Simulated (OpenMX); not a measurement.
# Ge (P6_3/mmc) in OpenMX: reference runs, part 2 of 2

OpenMX 3.8.5. Earlier steps stand in the parts before.

## Step 3: Single point, PBE (atoms moved at random, drawn with an rms of 0.05 Å)

Input file Ge.dat:

```
System.CurrrentDirectory             ./
System.Name                          Ge
DATA.PATH                            ./DFT_DATA13
level.of.stdout                      1
level.of.fileout                     0
Species.Number                       1
<Definition.of.Atomic.Species
  Ge  Ge7.0-s3p2d2           Ge_PBE13
Definition.of.Atomic.Species>

Atoms.Number                         4
Atoms.SpeciesAndCoordinates.Unit     FRAC
<Atoms.SpeciesAndCoordinates
    1  Ge    0.3280340000    0.6648870000    0.9395880000   2.000  2.000
    2  Ge    0.6776310000    0.3391870000    0.4332960000   2.000  2.000
    3  Ge    0.3436270000    0.6705210000    0.5672550000   2.000  2.000
    4  Ge    0.6731280000    0.3269050000    0.0611730000   2.000  2.000
Atoms.SpeciesAndCoordinates>

Atoms.UnitVectors.Unit               Ang
<Atoms.UnitVectors
     3.9975858431    0.0000000000    0.0000000000
    -1.9987929216    3.4620108940    0.0000000000
     0.0000000000    0.0000000000    6.5993779500
Atoms.UnitVectors>

scf.XcType                           GGA-PBE
scf.SpinPolarization                 off
scf.ElectronicTemperature            580.226
scf.energycutoff                     300.0
scf.maxIter                          100
scf.EigenvalueSolver                 band
scf.Kgrid                            9 9 5
scf.Mixing.Type                      rmm-diisk
scf.Init.Mixing.Weight               0.05
scf.Min.Mixing.Weight                0.001
scf.Max.Mixing.Weight                0.3
scf.Mixing.History                   25
scf.Mixing.StartPulay                8
scf.criterion                        1.0e-8
scf.stress.tensor                    on
MD.Type                              nomd
```

Potentials or basis: OpenMX 2013 PBE set, Ge7.0-s3p2d2, grid cutoff 300 Ry.

On the command line:

```console
> openmx Ge.dat -nt 1 > Ge.std
```

Ge.out:

```text
Required cutoff energy (Ryd) for 3D-grids = 300.0000
      Used cutoff energy (Ryd) for 3D-grids = 298.8479, 298.8479, 310.9511
  Num. of grids of a-, b-, and c-axes = 36, 36, 70

  Num.Grid1.    36
  Num.Grid2.    36
  Num.Grid3.    70

  Cell_Volume =    616.347639808836 (Bohr^3)
  GridVol     =      0.006793955465 (Bohr^3)
  Cell vectors (bohr) of the grid cell (gtv)
    gtv_a =  0.209842829424,  0.000000000000,  0.000000000000
    gtv_b = -0.104921414715,  0.181729221087,  0.000000000000
    gtv_c =  0.000000000000,  0.000000000000,  0.178157371722
    |gtv_a| =  0.209842829424
    |gtv_b| =  0.209842829429
    |gtv_c| =  0.178157371722

***********************************************************

***********************************************************
                  SCF history at MD= 1
***********************************************************

   SCF=   1  NormRD=  1.000000000000  Uele= -6.013567221212
   SCF=   2  NormRD=  0.584488225257  Uele= -6.007248426695
   SCF=   3  NormRD=  0.543858599982  Uele= -6.000648449285
   SCF=   4  NormRD=  0.394527792795  Uele= -5.975424722026
   SCF=   5  NormRD=  0.286413675507  Uele= -5.955948160835
   SCF=   6  NormRD=  0.208161469957  Uele= -5.941078097948
   SCF=   7  NormRD=  0.151498668546  Uele= -5.929788239112
   SCF=   8  NormRD=  0.110434009236  Uele= -5.921238191637
   SCF=   9  NormRD=  0.005404566560  Uele= -5.896311745413
   SCF=  10  NormRD=  0.002270785553  Uele= -5.894208485496
   SCF=  11  NormRD=  0.000266228611  Uele= -5.894194798526
   SCF=  12  NormRD=  0.000053987326  Uele= -5.894307663585
   SCF=  13  NormRD=  0.000011097742  Uele= -5.894329422175
   SCF=  14  NormRD=  0.000007710759  Uele= -5.894330674116
   SCF=  15  NormRD=  0.000000630827  Uele= -5.894331867593
   SCF=  16  NormRD=  0.000000158924  Uele= -5.894331818502
   SCF=  17  NormRD=  0.000000033046  Uele= -5.894331765527
   SCF=  18  NormRD=  0.000000008097  Uele= -5.894331758229

***********************************************************
        Total energy (Hartree) at MD = 1
***********************************************************

  Uele.         -5.894331758229

  Ukin.          5.758996448725
  UH0.        -253.606297897432
  UH1.           0.016311235161
  Una.          -7.517197385703
  Unl.           2.444667917724
  Uxc0.         -5.098404283371
  Uxc1.         -5.098404283371
  Ucore.       242.525682193881
  Uhub.          0.000000000000
  Ucs.           0.000000000000
  Uzs.           0.000000000000
  Uzo.           0.000000000000
  Uef.           0.000000000000
  UvdW           0.000000000000
  Utot.        -20.574646054387

  Note:
[... 19 lines left out ...]
  (see also PRB 72, 045121(2005) for the energy contributions)

  Chemical potential (Hartree)      -0.156451198864

***********************************************************
           Eigenvalues (Hartree) of SCF KS-eq.
***********************************************************

   Chemical Potential (Hatree) =  -0.15645119886354
   Number of States            =  15.99999999999997
   Eigenvalues
              Up-spin           Down-spin

   kloop=0
   k1=  -0.44444 k2=  -0.44445 k3=  -0.40000

    1   -0.54318417895105  -0.54318417895105
    2   -0.52271677401695  -0.52271677401695
    3   -0.45567603229646  -0.45567603229646
    4   -0.43620572854368  -0.43620572854368
    5   -0.29114675790200  -0.29114675790200
    6   -0.26810359935301  -0.26810359935301
    7   -0.25824627906921  -0.25824627906921
    8   -0.23304325424916  -0.23304325424916
    9   -0.13162221263635  -0.13162221263635
   10   -0.10599538089647  -0.10599538089647
   11   -0.06285388148875  -0.06285388148875
   12   -0.04623164291578  -0.04623164291578
   13    0.01265700188479   0.01265700188479
   14    0.07669191485216   0.07669191485216
   [... 62 higher levels ...]
[... 4 lines left out ...]
    1   -0.55319288572332  -0.55319288572332
    2   -0.50568068103197  -0.50568068103197
    3   -0.46910744103912  -0.46910744103912
    4   -0.41535118725528  -0.41535118725528
    5   -0.31606714297854  -0.31606714297854
    6   -0.28485275732352  -0.28485275732352
    7   -0.25067042138914  -0.25067042138914
    8   -0.24304944868296  -0.24304944868296
    9   -0.10553779079398  -0.10553779079398
   10   -0.10016069261816  -0.10016069261816
   11   -0.03821471574675  -0.03821471574675
   12   -0.01900251329387  -0.01900251329387
   13   -0.00584977501196  -0.00584977501196
   14    0.06075255518586   0.06075255518586
   [... 62 higher levels ...]

   [... 200 further k-points ...]

   kloop=202
   k1=   0.00000 k2=  -0.00000 k3=   0.00000

    1   -0.62846534186348  -0.62846534186348
    2   -0.55382972188229  -0.55382972188229
    3   -0.44233300261286  -0.44233300261286
    4   -0.21855725439005  -0.21855725439005
    5   -0.21024428494515  -0.21024428494515
    6   -0.16768975593217  -0.16768975593217
    7   -0.16218020786572  -0.16218020786572
    8   -0.15766380148048  -0.15766380148048
    9   -0.15521647776597  -0.15521647776597
   10   -0.14856294431145  -0.14856294431145
   11   -0.07904791904603  -0.07904791904603
   12   -0.07079237453450  -0.07079237453450
   13   -0.05320823362894  -0.05320823362894
   14    0.00907755687767   0.00907755687767
   [... 62 higher levels ...]

***********************************************************
                   Mulliken populations
***********************************************************

  Total spin moment (muB)   0.000000000

                    Up spin      Down spin     Sum           Diff
      1   Ge      1.998714848  1.998714848   3.997429696   0.000000000
      2   Ge      2.001306087  2.001306087   4.002612174   0.000000000
      3   Ge      2.001168722  2.001168722   4.002337444   0.000000000
      4   Ge      1.998810343  1.998810343   3.997620686   0.000000000

 Sum of MulP: up   =     8.00000 down          =     8.00000
              total=    16.00000 ideal(neutral)=    16.00000

  Decomposed Mulliken populations

    1   Ge          Up spin      Down spin     Sum           Diff
            multiple
  s           0    0.801514813  0.801514813   1.603029626   0.000000000
   sum over m      0.801514813  0.801514813   1.603029626   0.000000000
  s           1    0.018657553  0.018657553   0.037315105   0.000000000
   sum over m      0.018657553  0.018657553   0.037315105   0.000000000
  s           2   -0.003564690 -0.003564690  -0.007129381   0.000000000
   sum over m     -0.003564690 -0.003564690  -0.007129381   0.000000000
   sum over m+mul  0.816607675  0.816607675   1.633215351   0.000000000
  px          0    0.371212844  0.371212844   0.742425687   0.000000000
  py          0    0.369509218  0.369509218   0.739018437   0.000000000
  pz          0    0.375744313  0.375744313   0.751488626   0.000000000
   sum over m      1.116466375  1.116466375   2.232932750   0.000000000
  px          1   -0.004038295 -0.004038295  -0.008076589   0.000000000
  py          1   -0.003760377 -0.003760377  -0.007520754   0.000000000
  pz          1   -0.005079129 -0.005079129  -0.010158259   0.000000000
   sum over m     -0.012877801 -0.012877801  -0.025755602   0.000000000
   sum over m+mul  1.103588574  1.103588574   2.207177148   0.000000000
  d3z^2-r^2   0    0.019256612  0.019256612   0.038513224   0.000000000
  dx^2-y^2    0    0.020274126  0.020274126   0.040548252   0.000000000
  dxy         0    0.020115889  0.020115889   0.040231777   0.000000000
  dxz         0    0.020982920  0.020982920   0.041965841   0.000000000
  dyz         0    0.020735460  0.020735460   0.041470919   0.000000000
   sum over m      0.101365007  0.101365007   0.202730014   0.000000000
  d3z^2-r^2   1   -0.006200454 -0.006200454  -0.012400907   0.000000000
  dx^2-y^2    1   -0.004210261 -0.004210261  -0.008420521   0.000000000
  dxy         1   -0.004373113 -0.004373113  -0.008746226   0.000000000
  dxz         1   -0.004041320 -0.004041320  -0.008082639   0.000000000
  dyz         1   -0.004021262 -0.004021262  -0.008042523   0.000000000
[... 76 lines left out ...]
  px          0    0.370920275  0.370920275   0.741840550   0.000000000
  py          0    0.369797415  0.369797415   0.739594831   0.000000000
  pz          0    0.375712167  0.375712167   0.751424334   0.000000000
   sum over m      1.116429857  1.116429857   2.232859714   0.000000000
  px          1   -0.004110638 -0.004110638  -0.008221276   0.000000000
  py          1   -0.003664361 -0.003664361  -0.007328721   0.000000000
  pz          1   -0.005033506 -0.005033506  -0.010067012   0.000000000
   sum over m     -0.012808505 -0.012808505  -0.025617009   0.000000000
   sum over m+mul  1.103621352  1.103621352   2.207242705   0.000000000
  d3z^2-r^2   0    0.019287688  0.019287688   0.038575377   0.000000000
  dx^2-y^2    0    0.020326135  0.020326135   0.040652269   0.000000000
  dxy         0    0.020100896  0.020100896   0.040201791   0.000000000
  dxz         0    0.020666598  0.020666598   0.041333197   0.000000000
  dyz         0    0.021101651  0.021101651   0.042203301   0.000000000
   sum over m      0.101482968  0.101482968   0.202965935   0.000000000
  d3z^2-r^2   1   -0.006185412 -0.006185412  -0.012370824   0.000000000
  dx^2-y^2    1   -0.004232227 -0.004232227  -0.008464455   0.000000000
  dxy         1   -0.004340610 -0.004340610  -0.008681220   0.000000000
  dxz         1   -0.004001151 -0.004001151  -0.008002303   0.000000000
  dyz         1   -0.004058160 -0.004058160  -0.008116321   0.000000000
   sum over m     -0.022817561 -0.022817561  -0.045635122   0.000000000
   sum over m+mul  0.078665407  0.078665407   0.157330813   0.000000000

***********************************************************
       xyz-coordinates (Ang) and forces (Hartree/Bohr)
***********************************************************

<coordinates.forces
  4
    1    Ge    -0.01763   2.30185   6.20070   0.012879638432 -0.003003941338 -0.003137153059
    2    Ge     2.03092   1.17427   2.85948   0.000845214749 -0.001808691032  0.007613306537
    3    Ge     0.03345   2.32135   3.74353  -0.001061167012  0.001501261645 -0.007350888924
    4    Ge     2.03747   1.13175   0.40370  -0.012662096900  0.003304142846  0.002872562426
coordinates.forces>

***********************************************************
       Fractional coordinates of the final structure
***********************************************************

     1     Ge     0.32803400000000   0.66488700000000   0.93958800000000
     2     Ge     0.67763100000000   0.33918700000000   0.43329600000000
     3     Ge     0.34362700000000   0.67052100000000   0.56725500000000
     4     Ge     0.67312800000000   0.32690500000000   0.06117300000000
```

Hardware: 1 thread of Intel Xeon Platinum 8488C (Sapphire Rapids), shared host.

What came out:

- Free energy: -559.8661 eV
- Pressure: 4.8 GPa
- Largest force: 0.699 eV/Å
- Band gap on the k mesh: 0.06 eV, indirect (least direct gap 0.07 eV)

Forces on the atoms (eV/Å):
```
Ge   0.662 -0.154 -0.161
Ge   0.043 -0.093  0.391
Ge  -0.055  0.077 -0.378
Ge  -0.651  0.170  0.148
```

Caveat: an odd mesh through Γ misses points on the zone boundary, where band edges often lie; the basis of atomic orbitals isn't converged, which shifts pressures, moduli and gaps.
